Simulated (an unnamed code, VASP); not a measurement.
This is a calculation of LaP for VASP 6.6.1. 

Contents of INCAR:

```
PREC = Accurate ; ENCUT = 520
EDIFF = 1E-7 ; ISMEAR = 0
SIGMA = 0.1 ; LREAL = False
LASPH = True ; NELM = 60
ALGO = Normal ; ISIF = 2
LWAVE = False ; LCHARG = True
GGA = CA ; LELF = True
LVHAR = True ; NBANDS = 15
```

The input KPOINTS:

```
Automatic mesh
0
Gamma
  8 8 8
```

Contents of POSCAR:

```
LaP
4.2603
    0.000000000000      0.707109827946      0.707109827946
    0.707109827946      0.000000000000      0.707109827946
    0.707109827946      0.707109827946      0.000000000000
La P
1 1
Direct
    0.0000000000      0.0000000000      0.0000000000
    0.5000000000      0.5000000000      0.5000000000
```

Potentials or basis: VASP PAW LDA potentials, release 64 (La, P).

Launch:

```sh
$ cat potpaw_LDA.64/La/POTCAR potpaw_LDA.64/P/POTCAR > POTCAR
$ mpirun -np 1 vasp_std > vasp.out
```

Translate it to the unnamed code. Potentials or basis there: all-electron LAPW, scalar-relativistic.

As run (cutoffs and basis follow the program's own potentials, and thresholds, step limits or extra output files can differ):

File input.yaml:

```yaml
crystal:
  lattice:
    - [0.0, 3.0125, 3.0125]
    - [3.0125, 0.0, 3.0125]
    - [3.0125, 3.0125, 0.0]
  atoms:
    - { symbol: La, position: [0.0, 0.0, 0.0] }
    - { symbol: P, position: [0.5, 0.5, 0.5] }
kpoints:
  mp_grid: { grid: [8, 8, 8] }
scf:
  occupations: { method: gaussian, width: 0.1 }
hamiltonian:
  xc: lda
  pseudopotentials: { kind: all_electron, lapw: { basis_error: 0.001 } }
output:
  forces: true
  stress: true
  eigenvalues: true
```

Potentials or basis: all-electron LAPW, scalar-relativistic.

Run with:

```console
$ dft run input.yaml --threads 2 --pin off --max-ram 6144MiB --backend cpu --events-out ev --progress --plain --runs-dir out
```

Both were run:

|  | VASP | unnamed code |
| --- | --- | --- |
| Pressure | -3.2 GPa | -3.2 GPa |

Where the unnamed code's input types no cutoff or centring, it takes its own default and a Γ-centred mesh.

The two programs' LDA may be different fits to the electron gas.

Pressure is positive in compression.

Cost of the runs:

|  | VASP | unnamed code |
| --- | --- | --- |
| wall time | not given | 1.6 s |
| run on | 1 core | 2 threads |
| processor | Intel Xeon Platinum 8259CL (Skylake/Cascade Lake) | Intel Xeon 6975P-C (Granite Rapids) |
| launch command | `mpirun -np 1 vasp_std > vasp.out` | `dft run input.yaml --threads 2 --pin off --max-ram 6144MiB --backend cpu --events-out ev --progress --plain --runs-dir out` |

Each run was timed once on a shared host, so it is rough. A time includes anything else that the run computed. The unnamed code was a development build.
